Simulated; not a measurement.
Level of theory: DFT PBE, scalar-relativistic, plane waves, PAW, and for the lanthanide a 4f-in-core norm-conserving potential. All cells share a 690 eV cutoff and Γ-centred k meshes spaced at most about 0.3 Å⁻¹ (about 0.25 or finer for metals, 2π included). No spin polarisation.

Each guess is relaxed in cell and atoms at zero pressure, on a coarse mesh first where it starts far from rest and then on a converged one. The steps can't lower the symmetry of the start, but it can rise. Energies are static (0 K, no zero-point motion).

This guess for HoTe3 isn't its lowest structure:

```yaml
crystal:
  lattice:
    - [-3.22514, 3.22514, 3.22514]
    - [3.22514, -3.22514, 3.22514]
    - [3.22514, 3.22514, -3.22514]
  atoms:
    - { symbol: Ho, position: [0.00000, 0.00000, 0.00000] }
    - { symbol: Te, position: [0.00000, 0.50000, 0.50000] }
    - { symbol: Te, position: [0.50000, 0.00000, 0.50000] }
    - { symbol: Te, position: [0.50000, 0.50000, 0.00000] }
```

Problem. What does it relax into?

Solution. Im-3m at 33.5 Å³/atom → Im-3m at 32.4 Å³/atom. Conventional cell: a = 6.375 Å. Ho has 6 Te at 3.19 Å; Te has 2 Ho at 3.19 Å and 4 Te at 3.19 Å.

```cif
data_structure
_symmetry_space_group_name_H-M 'P 1'
_symmetry_Int_Tables_number 1
_cell_length_a 5.5205
_cell_length_b 5.5205
_cell_length_c 5.5205
_cell_angle_alpha 109.471
_cell_angle_beta 109.471
_cell_angle_gamma 109.471
_cell_volume 129.51
loop_
_atom_site_label
_atom_site_type_symbol
_atom_site_fract_x
_atom_site_fract_y
_atom_site_fract_z
_atom_site_occupancy
Ho1 Ho 0.00000 0.00000 0.00000 1
Te1 Te 0.00000 0.50000 0.50000 1
Te2 Te 0.50000 0.00000 0.50000 1
Te3 Te 0.50000 0.50000 0.00000 1
```

Problem. How far does this end lie above the lowest form of HoTe3 relaxed in the same way, and what is that form?

Solution. It lies 0.37 eV/atom above the lowest of the 5 forms computed, a structure that the Crystallography Open Database (COD) lists. Space group Cmcm (No. 63), orthorhombic, a = 4.327 Å, b = 26.709 Å, c = 4.331 Å. Around Ho lie 9 Te at 3.18–3.30 Å; Te on its first site is surrounded by 5 Ho at 3.18–3.20 Å; Te on its second site is surrounded by 4 Te at 3.06 Å and 2 Ho at 3.30 Å; Te on its third site has 4 Te at 3.06 Å and 2 Ho at 3.30 Å. That form has 31.3 Å³/atom and no gap on its mesh, nor has the guess's end. Counting Te atoms around Ho (those within 1.25 times the shortest such distance or 1.15 times the sum of covalent radii, 1.27 where that leaves under three), the guess's end has Ho 6 and the lowest form has Ho 9.

No dispersion correction is applied, so the spacing and binding between layers, chains or molecules are poorly described (Cmcm), and this can change margins and order among such cells. These runs have no spin–orbit coupling, which can matter for Te. In Im-3m an odd number of valence electrons (the lanthanide is held trivalent, its 4f shell in the core) allows no gap without spin; another valence of the lanthanide, a larger cell or a magnetic state could open one. Some types were kept out of the candidates beforehand, so the set may lack a known form.

The lanthanide is trivalent by construction, without f bands, f moments or other valences.
